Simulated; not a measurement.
CsAu: the effect of functional

Crystal: CsAu.

```xyz
2
Lattice="4.1711 0.0000 0.0000 0.0000 4.1711 0.0000 0.0000 0.0000 4.1711" Properties=species:S:1:pos:R:3 pbc="T T T"
Au    0.0000    0.0000    0.0000
Cs    2.0855    2.0855    2.0855
```

The cell isn't the ideal one: volume scaled by 0.94.

Alike in all runs:

- Program: an electronic-structure code
- Task: single point
- Potentials or basis: built-in PAW
- k mesh: 6 × 6 × 6
- Occupations: fermi-dirac, width 0.05 eV
- Spin: no spin polarisation

```tsv
functional	cutoff	gap on the mesh (eV)	pressure (GPa)
LDA	420 eV (not typed: the program's choice for these potentials)	?	?
PBE	420 eV (not typed: the program's choice for these potentials)	0.88	2.1
PBEsol	420 eV (not typed: the program's choice for these potentials)	0.80	-0.1
r2SCAN	500 eV (not typed: the program's choice for these potentials)	1.22	1.2
```

Q: What does the run with functional LDA give?

A: gap on the mesh 0.81 eV; pressure -1.5 GPa.

Caveats: spin-orbit coupling is left out, which moves the levels of the heavy elements; the PAW data sets come from PBE, with cores solved anew for the run's functional, which leaves a small shift of forces and pressure (some runs).

A k mesh can miss the band edges.

Wall times with 2 atoms in the input: PBE single point, 0.94 s; PBEsol single point, 1 s; LDA single point, 1.2 s; r2SCAN single point, 3 s. They ran on 2 threads of Arm Neoverse V1. The times give a sense of scale, and aren't a controlled comparison. The hosts were shared, so the times are rough. The program was a development build.
